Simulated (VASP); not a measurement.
A run of VASP 6.6.1:

The input INCAR:

```
  PREC = Accurate
  ENCUT = 520
  EDIFF = 1E-7
  ISMEAR = 0
  SIGMA = 0.03
  LREAL = F
  LASPH = T
  NELM = 80
  ALGO = Fast
  ISIF = 2
  LWAVE = F
  LCHARG = F
  GGA = PE
  NBANDS = 26
```

The input KPOINTS:

```
Automatic mesh
0
Gamma
  8 8 4
```

Contents of POSCAR:

```
GaAs
1.0
    3.9935904432      0.0000000000      0.0000000000
   -1.9967952216      3.4585507761      0.0000000000
    0.0000000000      0.0000000000      6.5861091900
As Ga
2 2
Direct
    0.6666666667      0.3333333333      0.8740159000
    0.3333333333      0.6666666667      0.3740159000
    0.6666666667      0.3333333333      0.4999841000
    0.3333333333      0.6666666667      0.9999841000
```

Potentials or basis: VASP PAW PBE potentials, release 64 (As, Ga_d).

Command:

```console
$ cat potpaw_PBE.64/As/POTCAR potpaw_PBE.64/Ga_d/POTCAR > POTCAR
$ mpirun -np 1 vasp_std > vasp.out
```

Hardware: 1 thread of Intel(R) Xeon(R) Platinum 8488C (Sapphire Rapids), with other jobs on the host.

**Question.** How long does it take, and how much memory?

**Answer.** Wall time 58 s on 1 thread of Intel(R) Xeon(R) Platinum 8488C (Sapphire Rapids), with other jobs on the host, peak memory 0.23 GiB. Counts: scf iterations 15, k points 30.
